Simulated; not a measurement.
Crystal: BaCd2As2.

```xyz
5
Lattice="4.5605 0.0000 0.0000 -2.2802 3.9495 0.0000 0.0000 0.0000 7.7563" Properties=species:S:1:pos:R:3 pbc="T T T"
Ba    0.0000    0.0000    0.0000
Cd    0.0000    2.6330    4.8787
Cd    2.2802    1.3165    2.8776
As    0.0000    2.6330    2.0542
As    2.2802    1.3165    5.7021
```

The cell is a database's computed one.

| Property | Result |
| --- | --- |
| Program | unnamed code |
| Task | single point |
| Functional | PBE |
| Potentials or basis | built-in PAW |
| Cutoff | 420 eV (not typed: the program's choice for these potentials) |
| k mesh | 7 × 7 × 4 |
| Occupations | fermi-dirac, width 0.05 eV |
| Spin | no spin polarisation |

On this cell: pressure 0.6 GPa; largest force 0.156 eV/Å; band gap on the k mesh 0.23 eV, direct.

The same run follows on a disturbed copy (atoms moved at random, drawn with an rms of 0.05 Å):

```xyz
5
Lattice="4.5605 0.0000 0.0000 -2.2802 3.9495 0.0000 0.0000 0.0000 7.7563" Properties=species:S:1:pos:R:3 pbc="T T T"
Ba    0.0196   -0.0091    0.0040
Cd    0.0160    2.6824    4.8953
Cd    2.2291    1.3419    2.8255
As   -0.0166    2.6610    2.0581
As    2.2485    1.3148    5.7288
```

**Question.** What does the disturbed cell give?

**Answer.** The energy moves by +3.5 meV/atom; pressure 0.6 GPa; largest force 0.259 eV/Å; band gap on the k mesh 0.20 eV, direct.

Forces in eV/Å, atoms in the order of the input:
```
Ba  -0.106  0.052 -0.067
Cd  -0.158 -0.179  0.002
Cd   0.160  0.014  0.204
As  -0.092 -0.055 -0.126
As   0.197  0.167 -0.012
```

Stress tensor (GPa, compression positive):
```
 0.62 -0.20  0.13
-0.20  0.85  0.04
 0.13  0.04  0.25
```

Caveats: odd divisions of the mesh miss points on the zone boundary, where band edges often lie, so the gap on the mesh can be too wide; spin-orbit coupling is left out, which moves the levels of the heavy elements.

A k mesh can miss the band edges.

Run times: of two timed runs behind this (PBE single point; inputs of 5 atoms), the shorter took 2 s of wall time and the longer 9.4 s, on 2 threads of AMD EPYC 9B45 (Zen 5). Launch command: `dft run input.yaml --threads 2 --pin off --max-ram 5120MiB --backend cpu --events-out ev --progress --plain --runs-dir out`. The hosts were shared, and the program was a development build.
